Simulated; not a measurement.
LiHg: strain and displacement

```yaml
crystal:
  lattice:
    - [3.30133, 0.00000, 0.00000]
    - [0.00000, 3.30133, 0.00000]
    - [0.00000, 0.00000, 3.30133]
  atoms:
    - { symbol: Li, position: [0.50000, 0.50000, 0.50000] }
    - { symbol: Hg, position: [0.00000, 0.00000, 0.00000] }
```

Atoms are numbered in the order listed.

Structure from Materials Project entry mp-2012 (possibly hypothetical), not relaxed further.

No spin–orbit coupling, which matters for the heavy atoms here.

These are results of DFT, r2SCAN, all-electron PAW with datasets made for the crystal, scalar-relativistic, not measurements.

Settings: a Γ-centred 10×10×10 k mesh, Fermi–Dirac smearing of 0.05 eV, cutoff 260 eV (chosen by the program for this cell), no spin polarisation.

The unchanged cell is at -0.38 GPa, so energy changes include a term −P ΔV where the volume moves.

In a metal, stresses and small energies carry noise from the k mesh.

x, y and z are the Cartesian axes of the cell as listed; fractional coordinates follow a strain, and an engineering shear is twice the off-diagonal strain component.

Q: One change gave: energy change under 1 meV/atom; stress change (xx, yy, zz, yz, xz, xy) 0.88, 0.88, 0.37, 0.00, 0.00, 0.00 GPa, compression positive. Which change was it?
A. x and y strained by -1 %, z held
B. atom 2 (Hg) moved by (0.1155, 0.1155, 0.1155) Å
C. z strained by +3 % at fixed volume

A: A. For z strained by +3 % at fixed volume: energy change +4 meV/atom; stress change (xx, yy, zz, yz, xz, xy) 0.75, 0.75, -1.32, 0.00, 0.00, 0.00 GPa, compression positive. For atom 2 (Hg) moved by (0.1155, 0.1155, 0.1155) Å: energy change +17 meV/atom; stress change (xx, yy, zz, yz, xz, xy) 0.50, 0.50, 0.50, 0.33, 0.33, 0.33 GPa, compression positive; change of the force on Hg2 (-0.200, -0.200, -0.200) eV/Å.

Q: What force constant does this one finite step give for Hg2 along its displacement (all its periodic images move with it)?

A: k = −ΔF·u/|u|² = 1.73 eV/Å², so the force pulls the atom back.

Timing: 4 timed runs behind this (inputs of 2 atoms) took 10 to 34 s of wall time each, on one thread of Intel Xeon 6975P-C (Granite Rapids), where recorded. Some hosts were shared, and the program was a development build.
